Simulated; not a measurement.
**GaP: energy along a strain**

GaP, F-43m, a = 5.451 Å (as given, not relaxed at this level: -0.6 GPa). The program: PBEsol, PAW, 420 eV, Γ-centred 8×8×8 mesh on 2 atoms, Gaussian smearing 0.05 eV; no spin polarisation. Cell vectors (Å): 0.000 2.725 2.725; 2.725 0.000 2.725; 2.725 2.725 0.000. The cell is strained by x per cent times the pattern (0 0 0 0 0 1) in the order xx yy zz yz xz xy (engineering shears), with fractional coordinates held. y is the free energy over the start, V0 = 20.240 Å³/atom. Symmetry makes y even in x.

| x (%) | y (meV/atom) |
| --- | --- |
| -2.00 | ? |
| -1.00 | 0.56 |
| 0.00 | 0.00 |
| 0.25 | 0.04 |
| 0.50 | 0.14 |
| 0.75 | 0.32 |
| 1.25 | 0.88 |
| 1.50 | 1.26 |
| 1.75 | 1.72 |

Question: Fit y = c2 x² + c4 x⁴ to the other rows, get the stiffness along the pattern, and predict the missing energy.

Answer: Least squares on the rows shown. y = 0.5626 x² − 0.0004508 x⁴. The clamped-ion stiffness p·C·p = 2 × 5.626 eV × 160.2 / 20.240 Å³ = 89 GPa, which is C66 in these axes (C44 of the cubic crystal) (second derivative at the start, which stands under stress). At x = -2.00 the fit asked for gives 2.24 meV/atom. The run gave 2.25 meV/atom, so the fit is 0.01 meV/atom too low, a small miss on the scale of the series.

Time and hardware: 9 of the runs behind this (PBEsol single point; inputs of 2 atoms) took 1.6 to 4.8 s of wall time each (median 4.4 s), on one thread (processor not recorded). The program was a development build.
